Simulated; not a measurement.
Bands of ScCl

```
Sc Cl
1.0
     1.73650    1.00257    8.90333
    -1.73650    1.00257    8.90333
     0.00000   -2.00514    8.90333
Sc Cl
2 2
Direct
  0.21370 0.21370 0.21370
  0.78630 0.78630 0.78630
  0.39140 0.39140 0.39140
  0.60860 0.60860 0.60860
```

Atom numbers follow the list: Sc1, Sc2, Cl3, Cl4.

The cell is COD entry 4343683, as deposited and not checked against the literature; nothing was relaxed.

Computed with DFT, PBE, all-electron LAPW, scalar-relativistic.

Sampling and basis: a Γ-centred 10×10×10 k mesh, Fermi–Dirac smearing of 0.02 eV, basis error target 1 meV/atom, no spin polarisation.

Points in fractions of the reciprocal vectors of this cell: Γ (0, 0, 0), T (0.5, 0.5, 0.5), H2 (0.825, 0.175, 0.5), H0 (0.5, -0.175, 0.175), L (0.5, 0, 0), S0 (0.338, -0.338, 0), S2 (0.662, 0, 0.338), F (0.5, 0, 0.5). The path joins them by straight lines in the order Γ–T–H2–H0–L–Γ–S0–S2–F; legs that retrace an earlier one aren't tabulated. Energies are in eV from the Fermi level.

**Question.** Is there a gap?

**Answer.** None at this level of theory (metallic, semimetallic, or a small gap that the functional closes).

**Question.** List the levels between -5 and 1.5 eV at the symmetry points.

**Answer.** 
Γ: -3.75 (×2), -3.65 (×2), -2.13, 0.23, 1.45 (×2)
T: -3.72 (×2), -3.68 (×2), -1.70, -0.08, 1.43 (×2)
H2: -4.68, -4.67, -0.37, -0.08, -0.06
H0: -4.68, -4.67, -0.37, -0.08, -0.06
L: -4.97, -4.65, -4.27, -4.14, -0.50, -0.32, -0.09, 1.04
S0: -4.69, -4.66, -0.36, -0.07, -0.06
S2: -4.69, -4.66, -0.36, -0.07, -0.06
F: -4.95, -4.67, -4.29, -4.12, -0.58, -0.21, -0.15, 1.11

Run time: the run behind this (4 atoms in its input) took 59 s of wall time on one thread of Intel Xeon 6975P-C (Granite Rapids), with a peak memory of 0.73 GiB. Launch command: `dft run input.yaml --threads 1 --pin off --max-ram 3072MiB --backend cpu --events-out ev --progress --plain --runs-dir out`. The host was shared, and the program was a development build.
